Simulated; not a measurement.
## Na4FeO3: Fe-57 Mössbauer parameters

Cell: a computed structure from the Materials Project (it need not be an observed phase), atoms as given.

```
Na Fe O
1.0
     5.41532   -2.87298    0.00000
     5.41532    2.87298    0.00000
    -3.32379    0.00000    7.47583
Na Fe O
8 2 6
Direct
  0.27718 0.94555 0.94928
  0.72720 0.03887 0.03132
  0.94555 0.27718 0.44928
  0.09888 0.51820 0.84917
  0.51820 0.09888 0.34917
  0.86682 0.54620 0.13036
  0.03887 0.72720 0.53132
  0.54620 0.86682 0.63036
  0.62942 0.33102 0.74571
  0.33102 0.62942 0.24571
  0.88280 0.98802 0.79373
  0.31532 0.31677 0.60819
  0.31677 0.31532 0.10819
  0.98802 0.88280 0.29373
  0.63863 0.66039 0.34374
  0.66039 0.63863 0.84374
```

Atom numbers follow the list; atoms alike are taken as one site, whose name carries the number of the first.

Computed with an electronic-structure code: DFT, PBE+U (U = 5.0 eV on Fe d), plane waves and PAW, scalar-relativistic, collinear spin, 420 eV cutoff, Γ-centred 4×4×3 k-points, Fermi–Dirac smearing 0.02 eV. Start moments as typed (μB): 0 0 0 0 0 0 0 0 -4 4 0 0 0 0 0 0 by atom.

Isomer shifts (against α-Fe) follow from the electron density at the nucleus, δ = α(ρ − ρ₀), with α = -0.366 mm s⁻¹ a₀³ and ρ₀ = 14904.00 a₀⁻³ from a line fitted to 10 measured compounds at this level of theory (rms miss 0.11 mm/s). ΔE_Q = ½eQV_zz(1 + η²/3)^½ with Q = 0.160 b for the 14.4 keV state. B_c is the Fermi-contact field along the atom's own moment; orbital and dipolar fields are not included.

Task: What would the Fe-57 spectrum's parameters be?

Result: 

```tsv
site	atoms	first shell	ρ − ρ₀ (a₀⁻³)	δ (mm/s)	ΔE_Q (mm/s)	η	|m| (μB)	B_c (T)
Fe	9, 10	3 O at 1.86–1.88 Å	-0.33	0.12	-0.84	0.66	3.16	-26.7
```



At this cell the principal stresses reach 6 GPa in size with PBE+U, which can matter for small gradients. The largest force is 0.9 eV/Å, so the atoms aren't at the calculated equilibrium and relaxing them would move these values. With these PAW files V_zz is typically within 2 to 3 % of all-electron values, but misses above 10 % occur on Fe. The magnetic order is the one that the run reached from its start moments, not necessarily the measured one. Semilocal functionals underestimate the core's spin polarisation, so contact fields of ionic iron come out too small in magnitude.

The run took 3.8 min of wall time (3.8 min of CPU time) and 1.2 GiB at its peak, on 1 thread of Arm Neoverse V2 (aarch64; 8 cores open to the job, memory cap 3.0 GiB, no GPU), a shared host with a load of 0.3 a core.
